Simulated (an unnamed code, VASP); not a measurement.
## CoH in VASP and in the unnamed code

```
CELL_PARAMETERS angstrom
0.00000 1.84296 1.84296
1.84296 0.00000 1.84296
1.84296 1.84296 0.00000
ATOMIC_POSITIONS crystal
Co 0.01311 0.99028 0.98478
H 0.50611 0.50795 0.50330
```

Change from the starting cell: atoms moved at random, drawn with an rms of 0.05 Å.

Alike in both runs: task single point; functional PBE; k mesh 12 × 12 × 12; occupations fermi-dirac, width 0.05 eV; collinear spin, ferromagnetic start.

```csv
,VASP,unnamed code
version,VASP 6.6.1,unnamed code
potentials or method,"VASP PAW PBE potentials, release 64 (Co, H)",unnamed-code PAW
plane-wave cutoff (eV),520,420
valence electrons in the cell,10,18
```

VASP gave:

```
gap on the k mesh at the Fermi level (eV)                     : none
pressure (GPa)                                                : 2.6
largest component of the traceless stress (GPa)               : 0.51
rms of the force components (eV/Å)                            : 0.078
net moment per atom (μB)                                      : 0.58
size of the moment on the site where the two differ most (μB) : 1.20
```

Which values does the unnamed code return?

gap on the k mesh at the Fermi level (eV): none; pressure (GPa): 3.0; largest component of the traceless stress (GPa): 0.50; rms of the force components (eV/Å): 0.075; net moment per atom (μB): 0.58; size of the moment on the site where the two differ most (μB): 1.14.

Site moments also hang on the region over which each program counts them. Atom by atom the forces differ by 0.004 eV/Å (rms over components). A gap of «none» marks a metal or a gap that the smearing closes. The two sets of potentials don't hold the same shells in valence.

Caveats: the pressure holds a Pulay correction of +0.3 GPa for the finite cutoff (unnamed code).

Time and hardware:

|  | VASP | unnamed code |
| --- | --- | --- |
| wall time | not given | 20 s |
| run on | 1 core | 2 threads |
| processor | AMD EPYC 9R45 (Zen 5) | Arm Neoverse V2 |
| launch command | `mpirun -np 1 vasp_std > vasp.out` | `dft run input.yaml --threads 2 --pin off --max-ram 5120MiB --backend cpu --events-out ev --progress --plain --runs-dir out` |

Each time is that of a single run on a shared host, so it is rough. A time includes anything else that the run computed. The unnamed code was a development build.
